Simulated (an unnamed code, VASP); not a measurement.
Given: the input of a run of the unnamed code on InP.

input.yaml

```yaml
crystal:
  lattice:
    - [0.0, 2.9305, 2.9305]
    - [2.9305, 0.0, 2.9305]
    - [2.9305, 2.9305, 0.0]
  atoms:
    - { symbol: In, position: [0.0, 0.0, 0.0] }
    - { symbol: P, position: [0.75, 0.75, 0.75] }
hamiltonian:
  xc: blyp
  pseudopotentials: { kind: paw }
  dispersion: d4
kpoints:
  mp_grid: { grid: [8, 8, 8] }
scf:
  occupations: { method: fermi_dirac, width: 0.05 }
output:
  forces: true
  stress: true
  eigenvalues: true
relax:
  f_tol: 0.01
  max_steps: 40
  cell: { stress_tol: 0.05 }
```

Potentials or basis: unnamed-code PAW.

The run is started by

```sh
$ dft run input.yaml --threads 2 --pin off --max-ram 5632MiB --backend cpu --events-out ev --progress --plain --runs-dir out
```

Q: Translate it to VASP 6.6.1. Potentials there: VASP PAW PBE potentials, release 64 (In_d, P).

A: As run (the cutoff follows the program's own potentials):

File INCAR:

```
AGGAC = 1.0
AGGAX = 1.0
ALDAC = 0.0
ALDAX = 1.0
ALGO = Normal
EDIFF = 1E-6
EDIFFG = -0.01
ENCUT = 600
GGA = B5
IBRION = 2
ISIF = 3
ISMEAR = -1
IVDW = 13
LASPH = T
LCHARG = F
LREAL = F
LWAVE = F
NELM = 80
NSW = 60
PREC = Accurate
SIGMA = 0.05
VDW_A1 = 0.44488865
VDW_A2 = 4.0933009
VDW_S6 = 1.0
VDW_S8 = 2.34076671
```

File KPOINTS:

```
k-points
0
Gamma
  8 8 8
```

POSCAR

```
InP
1.0
    0.0000000000      2.9305000000      2.9305000000
    2.9305000000      0.0000000000      2.9305000000
    2.9305000000      2.9305000000      0.0000000000
In P
1 1
Direct
    0.0000000000      0.0000000000      0.0000000000
    0.7500000000      0.7500000000      0.7500000000
```

Potentials or basis: VASP PAW PBE potentials, release 64 (In_d, P).

Command:

```console
$ cat potpaw_PBE.64/In_d/POTCAR potpaw_PBE.64/P/POTCAR > POTCAR
$ mpirun -np 1 vasp_std > vasp.out
```

Both were run:

|  | VASP | unnamed code | unnamed code less VASP |
| --- | --- | --- | --- |
| gap on the k mesh at the Fermi level, each at its own relaxed structure (eV) | 0.42 | 0.40 | -0.023 |
| relaxed volume (Å³/atom) | 26.08 | 26.06 | -0.023 |
| relaxed cell length with the largest relative difference (Å) | 4.194 | 4.193 | -0.0013 |
| energy change over the relaxation (meV/atom) | -6 | -6 | +0.4 |

Caveats: spin-orbit coupling is left out, which moves the levels of the heavy elements; the PAW data sets were made with another functional, which shifts forces and pressure a little (VASP); the plane-wave basis is chosen anew once the cell has moved, so the energies of steps on either side of that aren't comparable (unnamed code); the PAW data sets come from PBE, with cores solved anew for the run's functional, which leaves a small shift of forces and pressure (unnamed code). Zero-point motion and thermal expansion aren't in these numbers.

Cost of the runs:

- unnamed code: 6.7 s of wall time on 2 threads of an Intel Xeon at 2.7 GHz, started by `dft run input.yaml --threads 2 --pin off --max-ram 5632MiB --backend cpu --events-out ev --progress --plain --runs-dir out`.

Each time is that of a single run on a shared host, so it is rough. The unnamed code's time covers its whole relaxation, of 4 steps. The unnamed code was a development build.
